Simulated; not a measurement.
# Elastic constants of ScPt3 at 5 GPa (stress–strain coefficients): input and output

Computed with DFT PBEsol, scalar-relativistic, plane waves, PAW.

Launched with:
```bash
dft run input.yaml --threads 1 --pin off --max-ram 3072MiB --backend cpu --events-out ev --progress --plain --runs-dir out
```

Input (bare energies are in eV):
```yaml
crystal:
  lattice:
    - [3.926075921, 0.0, 0.0]
    - [0.0, 3.926075921, 0.0]
    - [0.0, 0.0, 3.926075921]
  atoms:
    - { symbol: Sc, position: [0.0, 0.0, 0.0] }
    - { symbol: Pt, position: [0.0, 0.5, 0.5] }
    - { symbol: Pt, position: [0.5, 0.0, 0.5] }
    - { symbol: Pt, position: [0.5, 0.5, 0.0] }
basis:
  ecutwfc: 420
kpoints:
  mp_grid: { grid: [12, 12, 12] }
hamiltonian:
  xc: pbesol
scf:
  occupations: { method: fermi_dirac, width: 0.15 }
output:
  forces: true
  stress: true
  eigenvalues: true
elastic:
  mode: relaxed_ion
  amplitude: 0.005
  stencil: two_point
```

From the output:
```
--- Elastic constants: 2 strain directions × 2 members + reference (group order 48) ---
  dense FFT box of the reference and of every strained cell: 27×27×27
  strains applied: 11, 23; error gains: componentwise 1.00 (the most a stress slope's error grows in a printed constant), spectral 1.73 (1 for all six strains in a standard setting)
  C = ∂σ_k/∂η_j (tension-positive GPa; Voigt order 11 22 33 23 13 12):
       365.510    193.047    193.047     -0.000     -0.000     -0.000
       193.047    365.510    193.047     -0.000     -0.000     -0.000
       193.047    193.047    365.510     -0.000     -0.000     -0.000
        -0.000      0.000     -0.000    146.619     -0.000     -0.000
         0.000      0.000     -0.000      0.000    146.619      0.000
        -0.000      0.000     -0.000      0.000      0.000    146.619
  reference stress σ⁰ (GPa):     -5.006     -5.006     -5.006      0.000     -0.000      0.000
  C* (energy form; C + prestress term) asymmetry max|C*_kj − C*_jk| = 1.421e-13 GPa — a small one proves nothing (zero by symmetry where the batch's group is 432, −43m or m−3m); a large one is finite-difference/SCF noise where every solve ...
  moduli (Voigt/Reuss/Hill, GPa): K = 250.53/250.53/250.53   G = 122.46/114.54/118.50   E = 307.08   ν = 0.296
  mechanically stable: yes (min eigenvalue of sym C = 146.62 GPa)
  strain η (Voigt 11):  stress-route row diagonal C_11 = 365.51 GPa, energy-path curvature d²(F+E_count+ΔE)/dδ²/Ω₀ = 365.48 GPa
         δ    σ_11 (GPa) F (eV) n_scf n_hpsi n_pw
    -5.000e-3      -6.8612      -39267.1522276      10  139558   1201   relax 0 steps, max|allowed force component| 1.06e-28 eV/Å
     5.000e-3      -3.2061      -39267.1711736       7  111033   1213   relax 0 steps, max|allowed force component| 3.59e-29 eV/Å
  strain η (Voigt 23):  stress-route row diagonal C_44 = 146.62 GPa, energy-path curvature d²(F+E_count+ΔE)/dδ²/Ω₀ = 149.11 GPa
         δ    σ_23 (GPa) F (eV) n_scf n_hpsi n_pw
    -5.000e-3      -0.7331      -39267.1627245       8  198172   1208   relax 0 steps, max|allowed force component| 2.52e-29 eV/Å
     5.000e-3       0.7331      -39267.1627245       6  152250   1208   relax 0 steps, max|allowed force component| 4.73e-30 eV/Å
```

The run took 2.4 min on 1 thread of Arm Neoverse V1, with other jobs on the host, peak memory 0.79 GiB.

In a metal, frequencies and elastic constants depend on the k mesh and the smearing, soft modes and shear constants most. Spin–orbit coupling is left out, which can shift energies with elements as heavy as these. Other phases may be more stable at this pressure.